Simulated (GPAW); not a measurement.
Input of a GPAW 26.7.0 run:

File run.py:

```python
from ase import Atoms
from ase.dft.bandgap import bandgap
from ase.io import write
from ase.units import GPa
from gpaw import GPAW, PW

atoms = Atoms(['Sc', 'F', 'F', 'F'],
              cell=[[4.01245, 0.0, 0.0],
                    [0.0, 4.01245, 0.0],
                    [0.0, 0.0, 4.01245]],
              scaled_positions=[[0.0, 0.0, 0.0],
                                [0.0, 0.0, 0.5],
                                [0.0, 0.5, 0.0],
                                [0.5, 0.0, 0.0]],
              pbc=True)

calc = GPAW(mode=PW(600),
            xc='PBE',
            kpts={'size': (6, 6, 6), 'gamma': True},
            occupations={'name': 'fermi-dirac', 'width': 0.05},
            nbands=30,
            convergence={'density': 1e-05, 'energy': 1e-05},
            maxiter=80,
            txt='gpaw.txt')
atoms.calc = calc
energy = atoms.get_potential_energy()
forces = atoms.get_forces()
stress = atoms.get_stress()
calc.write('gs.gpw')
write('result.traj', atoms)
print(f'Energy: {energy:.6f} eV')
print('Forces (eV/A):')
print(forces.round(4))
print('Stress (GPa):', (stress / GPa).round(3))
print('Fermi level:', round(calc.get_fermi_level(), 4), 'eV')
print(f'Gap: {bandgap(calc)[0]:.4f} eV, direct: {bandgap(calc, direct=True)[0]:.4f} eV')
```

Potentials or basis: GPAW PAW data sets (gpaw-data 1.2.1), pw.

The run is started by

```console
$ OMP_NUM_THREADS=1 python run.py
```

Question: What does it give for the band gap on the k mesh?

Answer: 6.33 eV, indirect (least direct gap 6.86 eV).

Question: Estimate the pressure.

Answer: 3.4 GPa.

Caveat: the cutoff is short for stress and forces, so pressures can be off by a GPa or more. A k mesh can miss the band edges.

Cost: the PBE single point behind this (4 atoms in its input) took 25 s on one thread of Arm Neoverse V1. The host was shared with other jobs, which can slow a run.
